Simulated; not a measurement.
# HfS2 (P-3m1): band structure with r2SCAN50

Aim: the band structure of HfS2 with r2SCAN50.

All numbers are computed with an electronic-structure code; they aren't measurements. Logs are shortened: lines on timing, memory, paths and dates and some standing lists are left out, and cuts for length are marked.

**1. The crystal as given**

Symmetry: P-3m1, No. 164, trigonal system. The conventional cell has a = 3.640 Å, b = 3.640 Å, c = 6.056 Å, α = 90.00°, β = 90.00°, γ = 120.00°. Hf (site symmetry -3m) has 6 S at 2.54 Å as nearest neighbours. S (site symmetry 3m) has 3 Hf at 2.54 Å as nearest neighbours.

The cell is a database's computed one.

**2. Band structure, r2SCAN50**

input.yaml reads:

```yaml
crystal:
  lattice:
    - [3.63966418, 0.0, 0.0]
    - [-1.81983209, 3.1520416411, 0.0]
    - [0.0, 0.0, 6.05556247]
  atoms:
    - { symbol: Hf, position: [0.0, 0.0, 0.0] }
    - { symbol: S, position: [0.3333333333, 0.6666666667, 0.23604795] }
    - { symbol: S, position: [0.6666666667, 0.3333333333, 0.76395205] }
hamiltonian:
  xc: r2scan50
  pseudopotentials: { kind: paw }
kpoints:
  mp_grid: { grid: [4, 4, 3] }
  band_path:
    path:
      - [[0.0, 0.0, 0.0], [0.5, 0.0, 0.0], [0.3333333333, 0.3333333333, 0.0], [0.0, 0.0, 0.0], [0.0, 0.0, 0.5], [0.5, 0.0, 0.5], [0.3333333333, 0.3333333333, 0.5], [0.0, 0.0, 0.5]]
      - [[0.5, 0.0, 0.5], [0.5, 0.0, 0.0]]
      - [[0.3333333333, 0.3333333333, 0.0], [0.3333333333, 0.3333333333, 0.5]]
    npoints: 4
scf:
  occupations: { method: fermi_dirac, width: 0.05 }
  n_extra_bands: 7
output:
  forces: true
  stress: true
  eigenvalues: true
  fatbands: false
```

Potentials or basis: built-in PAW.

The run is started by

```console
$ dft run input.yaml --threads 2 --pin off --max-ram 5632MiB --backend cpu --events-out ev --progress --plain --runs-dir out
```

The program printed:

```text
Warning: output.stress: scf.convergence.dr2_threshold = 1e-7 eV (the SCF's general default) is looser than the 3e-10 eV advised for a printed stress (1e-10 eV for each atom of the cell: 3). What an SCF threshold leaves in a stress goes as its square root, and in the free energy as the threshold itself, and one threshold admits the most on a small cell: of the crystals measured, under no hybrid functional and no lock of the moments, on runs that ended without the residual-converged pass, on stresses that held no estimate of that error, the worst erred by over 100 MPa in a component at 1e-7 eV an atom and by under 5 at 1e-10. Set scf.convergence.dr2_threshold to 3e-10 eV or tighter. The threshold is an SCF's pass mark: one that does not reach it within its budget of iterations ends unconverged, or closes short of it on a stop that the run arms, and scf.convergence.dr2_threshold's page says what that costs each kind of run
Warning: output.stress: scf.exx.energy_threshold = 1e-6 eV is looser than the 3e-8 eV advised for a stress under a hybrid functional (1e-8 eV for each atom of the cell: 3). Every SCF of the exchange loop can meet its threshold on dr2 while the loop round them stops early: no threshold on dr2 bounds what that leaves in the stress. Set scf.exx.energy_threshold to 3e-8 eV or tighter. The threshold is the loop's pass mark: a loop that does not reach it within its budget of cycles ends unconverged, and scf.exx.energy_threshold's page has the law
Warning: RAYON_NUM_THREADS=2 ignored (pool sized by the plan → 2); use --threads N
scf.n_extra_bands = 7 over 19 filled bands (N_el = 38.0): the run solves 26 bands
Engine: dft, x86_64-unknown-linux-gnu
Pseudopotentials: kind: paw
Pseudopotential: Hf, paw, valence charge 26, recommended cutoff 500 eV (meta_gga), Hf.paw
Pseudopotential: S, paw, valence charge 6, recommended cutoff 500 eV (meta_gga), S.paw
Functional definition: r2SCAN50
  parameter a = 0.5
  parameter k0 = 0.174
  parameter k1 = 0.065
  parameter a1 = 4.9479
  exchange = (1 - a)*r2scan_x(k0 = k0, k1 = k1, a1 = a1) + a*exact_x
  correlation = r2scan_c
Crystal: 3 atoms, lattice volume = 69.472 Å³
Basis set: ecut = 500 eV, 1763 PW (Γ), exchange–correlation on 108×108×180 points (64 copies of the dense FFT grid, shifted against one another)
Bands: 26, of which v1, the nominal top of the filled ones, is band 19 counted from 1 (18 counted from 0)
Symmetry: 12 space group operations
Space group: P-3m1 (ITA 164), of the structure as read, at distance tolerance 4.1e-5 Å
k-points: 9 of 48
Non-local potential: Hf, projectors of the file, l = 0: 3, l = 1: 2, l = 2: 2, l = 3: 3
Non-local potential: S, projectors of the file, l = 0: 2, l = 1: 2, l = 2: 2
PAW form: soft (Blöchl's): semilocal exchange-correlation on the pseudo side does not see the compensation charge
PAW frozen core: Hf, regenerated for the run's functional, and the local potential with it (the file was generated under x = pbe(κ = 0.804, μ = 0.2195149727645171), c = pbe(β = 0.06672455060314922))
PAW frozen core: S, regenerated for the run's functional, and the local potential with it (the file was generated under x = pbe(κ = 0.804, μ = 0.2195149727645171), c = pbe(β = 0.06672455060314922))
PAW one-centre angular grid: Hf, 974 points (default); XC on 160 Gauss nodes
PAW one-centre angular grid: S, 302 points (default); XC on 160 Gauss nodes
Initial density: superposition of atomic densities (neutral atoms: chi_scale 0, normalization atom), corrected by the library's trained network
Initial wavefunctions: pseudopotential atomic-orbital guess
Functional: x = r2scan, c = r2scan; τ floored in thin density (d = 2e-4 eV/Å³), warm-up for x = 0.5 r2scan + 0.5 exact, c = r2scan; τ floored in thin density (d = 2e-4 eV/Å³)
SCF iter   1: F=—  HF=-17550.031168 eV  |F-HF|=—  |Δ(HF+E_count)|=         —  Δρ=7.11e-3  dr2=2.70e-2  dr2_τ=6.40e-2  ethr=1.77e-3  ⟨swp⟩=10.0  Hψ=1039  notcnv=0
preconditioner: auto → none  [insulator: Δε(μ)=1.579 eV  Ē_g=14.088 eV  σ=0.050 eV  W_gap=1.00  n_scr=22 (ndim 8)  ℏωp=24.4 eV  f_vac=0.109  D(μ)=0.00/eV (n_scr^D=0)]
SCF iter   2: F=—  HF=-17550.043082 eV  |F-HF|=—  |Δ(HF+E_count)|=   1.19e-2  Δρ=3.15e-3  dr2=5.24e-3  dr2_τ=1.05e-3  ethr=7.09e-5  ⟨swp⟩=4.6  Hψ=786  notcnv=0
SCF iter   3: F=—  HF=-17550.042035 eV  |F-HF|=—  |Δ(HF+E_count)|=   1.05e-3  Δρ=1.79e-3  dr2=1.22e-3  dr2_τ=1.07e-4  ethr=1.38e-5  ⟨swp⟩=3.0  Hψ=563  notcnv=0
[... 24 lines left out ...]
preconditioner: auto → none  [insulator: Δε(μ)=4.556 eV  Ē_g=20.759 eV  σ=0.050 eV  W_gap=1.00  n_scr=22 (ndim 8)  ℏωp=24.4 eV  f_vac=0.107  D(μ)=0.00/eV (n_scr^D=0)]
SCF iter   2: F=—  HF=-17540.933422 eV  |F-HF|=—  |Δ(HF+E_count)|=   2.10e-5  Δρ=2.04e-4  dr2=9.87e-6  dr2_τ=1.38e-6  ethr=1.53e-7  ⟨swp⟩=4.0  Hψ=601  notcnv=0
SCF iter   3: F=—  HF=-17540.933424 eV  |F-HF|=—  |Δ(HF+E_count)|=   1.88e-6  Δρ=7.13e-5  dr2=4.13e-6  dr2_τ=1.90e-7  ethr=2.34e-8  ⟨swp⟩=3.2  Hψ=492  notcnv=0
SCF iter   4: F=—  HF=-17540.933423 eV  |F-HF|=—  |Δ(HF+E_count)|=   1.04e-6  Δρ=2.15e-5  dr2=5.30e-7  dr2_τ=4.49e-8  ethr=9.60e-9  ⟨swp⟩=3.2  Hψ=491  notcnv=0
SCF iter   5: F=-17540.933423 eV  HF=-17540.933423 eV  |F-HF|=1.50e-7  |Δ(HF+E_count)|=   9.30e-8  Δρ=1.09e-5  dr2=1.70e-7  dr2_τ=2.75e-9  ethr=1.29e-9  ⟨swp⟩=3.2  Hψ=480  notcnv=0  defer=1
SCF 3 stopped early in 5 iterations: F = -17540.933423 eV  dr2 = 1.70e-7
  Residual-converged pass: ⟨swp⟩=3.4  Hψ=606  notcnv=0  max |occ|·‖R‖ = 6.4e-6 eV (tolerance 6.7e-6 eV)  dr2=1.78e-7  dr2_τ=2.94e-9  dr2_onsite=2.40e-9  max |Δocc| = 0.0e0
hybrid outer 2: dexx = +4.904e-5 eV, tail = 2.66e-5 eV, Δε = 1.38e-2 eV (about 2.44e-3 eV left of the loop's levels), ΔF = 4.20e-2 eV/Å (tail 3.33e-2)
Frozen-core exchange: fock
SCF iter   1: F=—  HF=-17540.933434 eV  |F-HF|=—  |Δ(HF+E_count)|=         —  Δρ=3.14e-5  dr2=1.46e-7  dr2_τ=1.16e-7  ethr=3.50e-7  ⟨swp⟩=3.9  Hψ=493  notcnv=0
preconditioner: auto → none  [insulator: Δε(μ)=4.560 eV  Ē_g=20.757 eV  σ=0.050 eV  W_gap=1.00  n_scr=22 (ndim 8)  ℏωp=24.4 eV  f_vac=0.107  D(μ)=0.00/eV (n_scr^D=0)]
SCF iter   2: F=—  HF=-17540.933434 eV  |F-HF|=—  |Δ(HF+E_count)|=   1.30e-7  Δρ=1.65e-5  dr2=6.89e-8  dr2_τ=5.48e-9  ethr=3.02e-10  ⟨swp⟩=4.0  Hψ=657  notcnv=0
SCF iter   3: F=—  HF=-17540.933434 eV  |F-HF|=—  |Δ(HF+E_count)|=   1.36e-8  Δρ=5.04e-6  dr2=7.79e-8  dr2_τ=3.84e-9  ethr=1.69e-10  ⟨swp⟩=3.3  Hψ=506  notcnv=0  defer=1
SCF iter   4: F=—  HF=-17540.933434 eV  |F-HF|=—  |Δ(HF+E_count)|=   2.23e-8  Δρ=2.22e-6  dr2=5.51e-9  dr2_τ=4.12e-10  ethr=1.69e-10  ⟨swp⟩=3.4  Hψ=436  notcnv=0  defer=1
SCF iter   5: F=-17540.933434 eV  HF=-17540.933434 eV  |F-HF|=5.93e-10  |Δ(HF+E_count)|=   1.19e-9  Δρ=4.94e-7  dr2=5.83e-10  dr2_τ=1.53e-11  ethr=1.28e-11  ⟨swp⟩=3.3  Hψ=588  notcnv=0  defer=1
SCF 4 converged in 5 iterations: F = -17540.933434 eV  dr2 = 5.83e-10
  Residual-converged pass: ⟨swp⟩=2.8  Hψ=533  notcnv=0  max |occ|·‖R‖ = 6.2e-7 eV (tolerance 6.3e-7 eV)  dr2=5.83e-10  dr2_τ=1.62e-11  dr2_onsite=2.50e-10  max |Δocc| = 0.0e0
hybrid outer 3: dexx = +1.810e-7 eV, tail = 6.95e-8 eV, Δε = 1.18e-3 eV (about 1.96e-4 eV left of the loop's levels), ΔF = 6.53e-4 eV/Å (tail 1.70e-3)
Frozen-core exchange: fock
SCF iter   1: F=—  HF=-17540.933434 eV  |F-HF|=—  |Δ(HF+E_count)|=         —  Δρ=2.06e-6  dr2=9.84e-10  dr2_τ=4.73e-10  ethr=9.15e-10  ⟨swp⟩=5.6  Hψ=555  notcnv=0
preconditioner: auto → none  [insulator: Δε(μ)=4.560 eV  Ē_g=20.756 eV  σ=0.050 eV  W_gap=1.00  n_scr=22 (ndim 8)  ℏωp=24.4 eV  f_vac=0.107  D(μ)=0.00/eV (n_scr^D=0)]
SCF iter   2: F=-17540.933434 eV  HF=-17540.933434 eV  |F-HF|=1.38e-10  |Δ(HF+E_count)|=  2.11e-10  Δρ=1.01e-6  dr2=2.60e-10  dr2_τ=3.95e-11  ethr=2.51e-12  ⟨swp⟩=3.9  Hψ=548  notcnv=0  defer=1
SCF 5 converged in 2 iterations: F = -17540.933434 eV  dr2 = 2.60e-10
  Residual-converged pass: ⟨swp⟩=2.4  Hψ=411  notcnv=0  max |occ|·‖R‖ = 6.2e-7 eV (tolerance 6.3e-7 eV)  dr2=2.60e-10  dr2_τ=3.93e-11  dr2_onsite=3.04e-11  max |Δocc| = 0.0e0
hybrid outer 4: dexx = +4.688e-10 eV, tail = 9.03e-10 eV, Δε = 5.36e-5 eV (about 1.71e-5 eV left of the loop's levels), ΔF = 1.29e-4 eV/Å (tail 2.84e-4)
NSCF: frozen V_eff on 39 k-points
hybrid SCF converged: 4 outer / 20 inner (+4 warm-up), last move |dexx| = 4.69e-10 eV, tail = 9.03e-10 eV
Stability not checked: this state was not tested for a lower state beside it, because the functional holds exact exchange (a hybrid, or Hartree-Fock), whose exchange loop this test does not read (fock_operator; see scf.lower_state_search)
Free energy (F): -17540.933434 eV
Frozen-core exchange: fock
Harris-Foulkes:  -17540.933434 eV  (|F-HF|=1.38e-10)
Internal energy: -17540.933434 eV  (E = F + TS)
E sigma→0 (E₀):  -17540.933434 eV
Fermi energy:    8.743586 eV
--- Per-component energies (eV) ---
  E_band       = -454.008935
  E_kinetic    = 625.767120
  E_local      = -8438.432046  (includes V_loc(G=0)·N_el)
  E_nonlocal   = -1218.137098
  E_hartree    = 3885.726022
  E_xc         = -252.697996
  E_vxc        = -250.820480  (∫ρ·V_xc dr)
  E_exx        = -308.121728  (= α·E_x^exact, valence–valence)
  E_paw        = -8040.817235  (= ΣΔE_a)
  E_vpaw       = 1665.446543  (= ΣTr[D̂ρ^β])
  E_aug_tail   = 0.000001  (compensation charges beyond the density's cutoff)
  E_vtau       = 6.958999  (kinetic-family band-sum trace: ∫τ·v_τ [+ j·A + Jᵃ·Aᵃ] dr)
  E_ewald      = -3796.304433
  E_core_change = 2.083960  (= ΣΔE_core)
  E_smearing   = -0.000000  (= −TS)
  E_closure    = -0.000000  (closes the sum)
  Σ components = -17540.933434   (vs F -17540.933434, Δ=3.64e-12)
--- Forces (eV/Å), atoms counted from 1 ---
  atom   1  Hf     0.00000000     0.00000000     0.00000000
  atom   2  S      0.00000000    -0.00000000    -0.08589843
  atom   3  S      0.00000000     0.00000000     0.08589843
  max |Σ_I F_I| component: 2.78e-17 eV/Å
--- Stress (GPa, compression-positive) ---
        0.744795       0.000000       0.000000
        0.000000       0.744795       0.000000
        0.000000       0.000000      -0.227396
  P = ⅓ Tr σ = 0.4207 GPa (4.207 kbar)
--- Band table (eV; the first three rows and the last of 9) ---
  k-point 0: bands = ["-62.7070", "-28.3154", "-28.1581", "-28.1581", "-12.1702", "-12.1488", "-12.1385", "-12.1385", "-12.1305", "-12.1305", "-12.1154", "-9.4367", "-7.3689", "0.9290", "3.0921", "3.0921", "6.4745", "6.4745", "6.4776", "12.0897", "12.0897", "12.9460", "15.7059", "15.8562", "15.8562", "15.9310"]
  k-point 1: bands = ["-62.7070", "-28.3155", "-28.1581", "-28.1581", "-12.1705", "-12.1488", "-12.1386", "-12.1386", "-12.1305", "-12.1305", "-12.1154", "-9.2974", "-7.6189", "1.7084", "3.1165", "3.1165", "5.1377", "6.3967", "6.3967", "12.0610", "12.0610", "13.2105", "16.1477", "16.1477", "16.1640", "17.1426"]
  k-point 2: bands = ["-62.7021", "-28.3018", "-28.2896", "-28.1915", "-12.1562", "-12.1444", "-12.1428", "-12.1350", "-12.1337", "-12.1319", "-12.1235", "-8.6410", "-7.5017", "1.8197", "2.5128", "3.4100", "3.4213", "5.3640", "6.1007", "11.6453", "13.5860", "13.8612", "15.6658", "16.0109", "17.7756", "18.5892"]
  k-point 8: bands = ["-62.6974", "-28.3882", "-28.2793", "-28.2634", "-12.1463", "-12.1448", "-12.1384", "-12.1368", "-12.1349", "-12.1322", "-12.1270", "-7.6961", "-7.6094", "1.5153", "2.0931", "3.1229", "3.8053", "4.0836", "4.9854", "12.7172", "13.1294", "14.4942", "15.7396", "17.0073", "18.1979", "18.9281"]
```

Run time: 7.9 min. Hardware: 2 threads of Intel Xeon at 2.50GHz (Skylake/Cascade Lake), shared host; peak memory 1.1 GiB.

What came out:

| Item | Value |
| --- | --- |
| Free energy | -17540.9334 eV |
| Pressure | 0.4 GPa |
| Largest force | 0.086 eV/Å |
| Band gap on the k mesh | 4.56 eV, indirect (least direct gap 5.54 eV) |
| Band gap along the path | 4.43 eV, indirect (least direct gap 5.48 eV) |

Forces on the atoms (eV/Å):
```
Hf   0.000  0.000  0.000
S    0.000  0.000 -0.086
S    0.000  0.000  0.086
```

Levels at the corners of the path, in eV from the valence-band top:
```
point  band 16  band 17  band 18  band 19  band 20  band 21  band 22  band 23
    Γ    -3.47    -0.09    -0.09    -0.08     5.53     5.53     6.38     9.14
    M    -3.09    -2.90    -2.23    -1.65     4.57     7.99     8.04    10.22
    K    -4.29    -2.55    -2.55    -2.19     6.17     7.55     7.55     9.46
    Γ    -3.47    -0.09    -0.09    -0.08     5.53     5.53     6.38     9.14
    A    -3.44    -1.96    -0.19    -0.19     5.49     5.49     6.69     9.69
    L    -3.22    -2.81    -1.44    -1.18     4.43     8.00     8.08     9.21
    H    -4.49    -2.65    -2.21    -2.21     6.45     7.22     7.22     9.97
    A    -3.44    -1.96    -0.19    -0.19     5.49     5.49     6.69     9.69
    L    -3.22    -2.81    -1.44    -1.18     4.43     8.00     8.08     9.21
    M    -3.09    -2.90    -2.23    -1.65     4.57     7.99     8.04    10.22
    K    -4.29    -2.55    -2.55    -2.19     6.17     7.55     7.55     9.46
    H    -4.49    -2.65    -2.21    -2.21     6.45     7.22     7.22     9.97
```

Caveat: the k mesh is coarse (spacing up to 0.50 Å⁻¹), so the values aren't converged, least of all with exact exchange; the k mesh misses the band edges, so the gap on the mesh is wider than the one along the path; spin-orbit coupling is left out, which moves the levels of the heavy elements; the PAW data sets come from PBE, with cores solved anew for the run's functional, which leaves a small shift of forces and pressure; the thresholds are loose for stress.
